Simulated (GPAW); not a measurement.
# Mo3Ir (Pm-3n) in GPAW: equation of state with LDA

Aim: the equation of state of Mo3Ir with LDA.

Program: GPAW 26.7.0. These are calculated values, not measurements. Logs are shortened: lines on timing, memory, paths and dates and some standing lists are left out, and cuts for length are marked. The log counts tension as positive stress, the text compression.

## 1. The crystal as given

Symmetry: Pm-3n, No. 223, cubic system. The conventional cell has a = 5.003 Å, b = 5.003 Å, c = 5.003 Å, α = 90.00°, β = 90.00°, γ = 90.00°. Ir (site symmetry m-3) is surrounded by 12 Mo at 2.80 Å. Around Mo (site symmetry -4m2) lie 2 Mo at 2.50 Å and 4 Ir at 2.80 Å.

The cell comes from a database or a generator and needn't be the stable form of this composition.

## 2. Equation of state, LDA

Input file run.py:

```python
from ase import Atoms
from ase.eos import EquationOfState
from ase.io import Trajectory
from ase.units import GPa
from gpaw import GPAW, PW

atoms = Atoms(['Ir', 'Ir', 'Mo', 'Mo', 'Mo', 'Mo', 'Mo', 'Mo'],
              cell=[[5.002782, 0.0, 0.0],
                    [0.0, 5.002782, 0.0],
                    [0.0, 0.0, 5.002782]],
              scaled_positions=[[0.0, 0.0, 0.0],
                                [0.5, 0.5, 0.5],
                                [0.0, 0.5, 0.75],
                                [0.0, 0.5, 0.25],
                                [0.75, 0.0, 0.5],
                                [0.25, 0.0, 0.5],
                                [0.5, 0.75, 0.0],
                                [0.5, 0.25, 0.0]],
              pbc=True)

traj = Trajectory('eos.traj', 'w')
volumes, energies = [], []
for x in [0.94, 0.96, 0.98, 1.0, 1.02, 1.04, 1.06]:
    a = atoms.copy()
    a.set_cell(atoms.cell * x**(1 / 3), scale_atoms=True)
    calc = GPAW(mode=PW(600),
                xc='LDA',
                kpts={'size': (5, 5, 5), 'gamma': True},
                occupations={'name': 'fermi-dirac', 'width': 0.05},
                nbands=96,
                convergence={'density': 1e-05, 'energy': 1e-05},
                maxiter=150,
                txt=f'eos-{x:.2f}.txt')
    a.calc = calc
    energies.append(a.get_potential_energy(force_consistent=True))
    volumes.append(a.get_volume())
    p = -a.get_stress()[:3].mean() / GPa
    calc.write(f'eos-{x:.2f}.gpw')
    traj.write(a)
    print(f'{x:.2f} {volumes[-1]:10.4f} A^3 {energies[-1]:14.6f} eV {p:9.3f} GPa', flush=True)

v0, e0, B = EquationOfState(volumes, energies, eos='birchmurnaghan').fit()
print(f'V0 = {v0:.4f} A^3, E0 = {e0:.6f} eV, B0 = {B / GPa:.2f} GPa')
```

Potentials or basis: the program's PAW data sets (release 1.2.1) made for this functional, pw.

The run is started by

```sh
> OMP_NUM_THREADS=1 python run.py
```

Log:

```text
__  _  _
 | _ |_)|_||  |
 |__||  | ||/\| - 26.7.0

Input parameters:
  mode=PW(ecut=600.0),
  convergence={'density': 1e-05, 'energy': 1e-05},
  kpts=MonkhorstPack(size=(5, 5, 5), gamma=True),
  maxiter=150,
  nbands=96,
  occupations=Occupations(name='fermi-dirac', width=0.05),
  xc=XC(name='LDA')

Diagonalizing LCAO Hamiltonian
Converting LCAO to pw mode
    .-----------.
   /|           |
  / |           |
 *Mo|           |
 |  |           |
 |  |   Ir      |
 |MoMo----Mo----.
 | /     Mo    /
 |/     Mo    /
 Ir----------*

Atoms  # Å, Bohr magnetons
|   | symbol |        x |        y |        z |    initial magnetic moments |
|---|--------|----------|----------|----------|-----------------------------|
| 0 |     Ir | 0.000000 | 0.000000 | 0.000000 | ( 0.0000,  0.0000,  0.0000) |
| 1 |     Ir | 2.450328 | 2.450328 | 2.450328 | ( 0.0000,  0.0000,  0.0000) |
| 2 |     Mo | 0.000000 | 2.450328 | 3.675492 | ( 0.0000,  0.0000,  0.0000) |
| 3 |     Mo | 0.000000 | 2.450328 | 1.225164 | ( 0.0000,  0.0000,  0.0000) |
| 4 |     Mo | 3.675492 | 0.000000 | 2.450328 | ( 0.0000,  0.0000,  0.0000) |
| 5 |     Mo | 1.225164 | 0.000000 | 2.450328 | ( 0.0000,  0.0000,  0.0000) |
| 6 |     Mo | 2.450328 | 3.675492 | 0.000000 | ( 0.0000,  0.0000,  0.0000) |
| 7 |     Mo | 2.450328 | 1.225164 | 0.000000 | ( 0.0000,  0.0000,  0.0000) |

Unit cell  # Å
| periodic |        x |        y |        z |  lengths |    angles |
|----------|----------|----------|----------|----------|-----------|
|      yes | 4.900656 | 0.000000 | 0.000000 | 4.900656 | 90.000000 |
|      yes | 0.000000 | 4.900656 | 0.000000 | 4.900656 | 90.000000 |
|      yes | 0.000000 | 0.000000 | 4.900656 | 4.900656 | 90.000000 |

Number of symmetries: 24
Symmetry operations  # r_c * U_cc + t_c -> r_c
|    | kind |            matrix            |
|----|------|------------------------------|
|  0 |  E   |  1, 0, 0,  0, 1, 0,  0, 0, 1 |
|  1 |  σ   |  1, 0, 0,  0, 1, 0,  0, 0,-1 |
|  2 |  σ   |  1, 0, 0,  0,-1, 0,  0, 0, 1 |
|  3 |  C2  |  1, 0, 0,  0,-1, 0,  0, 0,-1 |
|  4 |  C3  |  0, 1, 0,  0, 0, 1,  1, 0, 0 |
|  5 |  S6  |  0, 1, 0,  0, 0, 1, -1, 0, 0 |
|  6 |  S6  |  0, 1, 0,  0, 0,-1,  1, 0, 0 |
|  7 |  C3  |  0, 1, 0,  0, 0,-1, -1, 0, 0 |
|  8 |  C3  |  0, 0, 1,  1, 0, 0,  0, 1, 0 |
|  9 |  S6  |  0, 0, 1,  1, 0, 0,  0,-1, 0 |
| 10 |  S6  |  0, 0, 1, -1, 0, 0,  0, 1, 0 |
| 11 |  C3  |  0, 0, 1, -1, 0, 0,  0,-1, 0 |
| 12 |  S6  |  0, 0,-1,  1, 0, 0,  0, 1, 0 |
| 13 |  C3  |  0, 0,-1,  1, 0, 0,  0,-1, 0 |
| 14 |  C3  |  0, 0,-1, -1, 0, 0,  0, 1, 0 |
| 15 |  S6  |  0, 0,-1, -1, 0, 0,  0,-1, 0 |
| 16 |  S6  |  0,-1, 0,  0, 0, 1,  1, 0, 0 |
| 17 |  C3  |  0,-1, 0,  0, 0, 1, -1, 0, 0 |
| 18 |  C3  |  0,-1, 0,  0, 0,-1,  1, 0, 0 |
| 19 |  S6  |  0,-1, 0,  0, 0,-1, -1, 0, 0 |
| 20 |  σ   | -1, 0, 0,  0, 1, 0,  0, 0, 1 |
| 21 |  C2  | -1, 0, 0,  0, 1, 0,  0, 0,-1 |
| 22 |  C2  | -1, 0, 0,  0,-1, 0,  0, 0, 1 |
| 23 |  i   | -1, 0, 0,  0,-1, 0,  0, 0,-1 |

BZ-sampling:
  Number of BZ points: 125
  Number of IBZ points: 11

  Monkhorst-Pack size: [5, 5, 5]
  Monkhorst-Pack shift: [0, 0, 0]

K-points  # in reciprocal-cell coordinates
|     |                                coordinates |     weight |
|-----|--------------------------------------------|------------|
|   0 | (  0.00000000,   0.00000000,   0.00000000) | 0.00800000 |
|   1 | (  0.20000000,   0.00000000,   0.00000000) | 0.04800000 |
|   2 | (  0.20000000,   0.20000000,   0.00000000) | 0.09600000 |
|   3 | (  0.20000000,   0.20000000,   0.20000000) | 0.06400000 |
|   4 | (  0.40000000,   0.00000000,   0.00000000) | 0.04800000 |
|   5 | (  0.40000000,   0.00000000,   0.20000000) | 0.09600000 |
|   6 | (  0.40000000,   0.20000000,   0.00000000) | 0.09600000 |
|   7 | (  0.40000000,   0.20000000,   0.20000000) | 0.19200000 |
|   8 | (  0.40000000,   0.40000000,   0.00000000) | 0.09600000 |
|   9 | (  0.40000000,   0.40000000,   0.20000000) | 0.19200000 |
| ... |                                            |            |
|  10 | (  0.40000000,   0.40000000,   0.40000000) | 0.06400000 |

Plane wave coefficients: 3950
Cutoff: 600.0 eV

Spin-components: 1 (collinear spins)
Bands:           96
Projectors:      48
Spin-degeneracy: 2
Datatype:        complex128

Parallelization:
  kpt:    1
  domain: 1
  band:   1

Density:
  Valence electrons: 114.0
  Components: 1
  Grid points: [28 28 28]
  Charge: 0.0  # |e|

Potential:
  Grid points: [28 28 28]

species:
  Ir:
    name:    Iridium
    Z:       77.0
    valence: 15
    core:    62
    charge:  0.0  # [|e|]
    compensation charges:
      type: gauss
      rc: 0.40  # [Å]
      lmax: 2
    cutoffs:
      filter: 2.40  # [Å]
      core: 2.36  # [Å]
    projectors
    | kind |    occ | energy [eV] | rcut [Å] |
    |------|--------|-------------|----------|
    |   6s |  2.000 |      -6.559 |    1.296 |
    |   5p |  6.000 |     -54.966 |    1.328 |
    |   6p |  0.000 |      -1.355 |    1.328 |
    |   5d |  7.000 |      -7.377 |    1.286 |
    |    s |        |      20.652 |    1.296 |
    |    d |        |      19.835 |    1.286 |

    Using partial waves for Ir as LCAO basis

  Mo:
    name:    Molybdenum
    Z:       42.0
    valence: 14
    core:    28
    charge:  0.0  # [|e|]
    compensation charges:
      type: gauss
      rc: 0.38  # [Å]
      lmax: 2
    cutoffs:
      filter: 2.16  # [Å]
      core: 1.42  # [Å]
    projectors
    | kind |    occ | energy [eV] | rcut [Å] |
    |------|--------|-------------|----------|
    |   4s |  2.000 |     -64.384 |    1.238 |
    |   5s |  1.000 |      -4.319 |    1.238 |
    |   4p |  6.000 |     -38.595 |    1.296 |
    |   5p |  0.000 |      -1.161 |    1.296 |
    |   4d |  5.000 |      -3.933 |    1.296 |
    |    d |        |      23.278 |    1.296 |

    Using partial waves for Mo as LCAO basis

Reference energy: -1628543.354149  # eV

eigensolver:
  PPCG
  Converge bands: occupied
  niter=2

density mixing:
  MSR1-Mixer
  Pratt-step length: 0.05
  Maximum mixing coefficient: 0.75
  Old densities: 10
  SVD Regularization: 0.005
  Good broyden scale: 1.0
  Trust region scale: 1.0
  Backstep threshold: 4.0
  History deletion threshold: 6.0
  Fourier metric: weight=20.0, sigma=0.015

occupation numbers:
  Fermi-Dirac:
    width: 0.0500  # eV

poisson solver:
  ecut: 4800.0  # eV

xc functional:
  name: None

convergence criteria:
[... 6 lines left out ...]
|iter     | |      energy | eigst |  dens |
|---------|-|-------------|-------|-------|
|iter:   1| | -104.870720 | +0.55 |       |
|iter:   2| | -103.359626 | -1.21 | -1.04 |
|iter:   3| |  -98.688176 | -1.04 | -1.10 |
|iter:   4| |  -97.883266 | -1.59 | -1.46 |
|iter:   5| |  -97.878814 | -2.86 | -2.10 |
|iter:   6| |  -97.880390 | -3.31 | -2.36 |
|iter:   7| |  -97.881119 | -4.07 | -3.17 |
|iter:   8| |  -97.881192c| -4.90 | -3.58 |
|iter:   9| |  -97.881133c| -5.35 | -3.59 |
|iter:  10| |  -97.881137c| -6.14 | -4.33 |
|iter:  11| |  -97.881143c| -6.83 | -4.55 |
|iter:  12| |  -97.881143c| -7.57c| -5.34c|

Converged in 12 steps
Energy contributions relative to reference atoms: (reference = -1628543.354149)

Energy contributions:
  Kinetic:         -40.619498
  Coulomb:          13.580194
  Zero:             -2.059263
  External:          0.000000
  Xc:              -68.738595
  Entropy:          -0.087963
  Spinorbit:         0.000000
  ----------------------------
  Free energy:     -97.925125
  Extrapolated:    -97.881143

dipole moment: (-54.689149, -54.689149, -54.689149)  # |e|*Ang

Fermi level: 14.033
Eigenvalues  # (at kpt = [0.000, 0.000, 0.000])
| band index |      eig [eV] | occ [0-2] |
|------------|---------------|-----------|
|          0 |       -47.020 |     2.000 |
|        ... |               |           |
|         47 |        11.115 |     2.000 |
|         48 |        11.115 |     2.000 |
|         49 |        11.115 |     2.000 |
|         50 |        11.685 |     2.000 |
|         51 |        11.685 |     2.000 |
|         52 |        12.676 |     2.000 |
[... 8 lines left out ...]
|         61 |        15.264 |     0.000 |
|         62 |        15.264 |     0.000 |
|        ... |               |           |
|         95 |        29.948 |     0.000 |

No gap
No difference between direct/indirect transitions

Stress tensor  # eV/Ang^3
|         x |         y |         z |
|-----------|-----------|-----------|
| -0.005177 |  0.000000 |  0.000000 |
|  0.000000 | -0.005177 |  0.000000 |
|  0.000000 |  0.000000 | -0.005177 |

# Writing to eos-0.94.gpw (mode='')
```

It took 12 min on 1 thread of Arm Neoverse V2, shared host; peak memory 0.61 GiB.

What came out:

* Equilibrium volume: 14.76 Å³/atom (rough: see the caveat)
* Bulk modulus: 317 GPa (rough)

Energy against volume, from the lowest point:
| volume (Å³/atom) | energy (meV/atom) |
| --- | --- |
| 14.712 | 0.00 |
| 15.025 | 4.55 |
| 15.338 | 20.97 |
| 15.651 | 48.00 |
| 15.964 | 84.44 |
| 16.277 | 129.27 |
| 16.590 | 181.56 |

Caveat: the minimum lies near or beyond the end of the volumes run.
